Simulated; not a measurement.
Crystal: YAu.

```
Au Y
1.0
     3.55900    0.00000    0.00000
     0.00000    3.55900    0.00000
     0.00000    0.00000    3.55900
Au Y
1 1
Direct
  0.00000 0.00000 0.00000
  0.50000 0.50000 0.50000
```

```yaml
Program: an electronic-structure code
Task: single point
Functional: PBE
Potentials_or_basis: all-electron LAPW, scalar-relativistic
Cutoff: 194 eV (chosen from the basis error)
Basis_error_allowed: 0.001 eV/atom
k_mesh: 8 × 8 × 8
Occupations: fermi-dirac, width 0.05 eV
Spin: no spin polarisation
```

On this cell: pressure 3.4 GPa; largest force zero by symmetry; band gap on the k mesh none (metal or under the smearing width).

The same run follows on a disturbed copy (atoms moved at random, drawn with an rms of 0.05 Å):

```xyz
2
Lattice="3.5590 0.0000 0.0000 0.0000 3.5590 0.0000 0.0000 0.0000 3.5590" Properties=species:S:1:pos:R:3 pbc="T T T"
Au   -0.0070   -0.0168    0.0653
Y     1.7859    1.7395    1.7961
```

**Question.** What does the disturbed cell give?

**Answer.** The energy (extrapolated to zero smearing) moves by +2.2 meV/atom; pressure 3.5 GPa; largest force 0.156 eV/Å; band gap on the k mesh none (metal or under the smearing width).

Forces in eV/Å, atoms in the order of the input:
```
Au   0.038 -0.066 -0.137
Y   -0.038  0.066  0.137
```

Cost: of two timed runs behind this (PBE single point; inputs of 2 atoms), the shorter took 27 s of wall time and the longer 5.1 min, on one thread of Arm Neoverse N1. Launch command: `dft run input.yaml --threads 1 --pin off --max-ram 3072MiB --backend cpu --events-out ev --progress --plain --runs-dir out`. The hosts were shared, so the times are rough. The program was a development build.
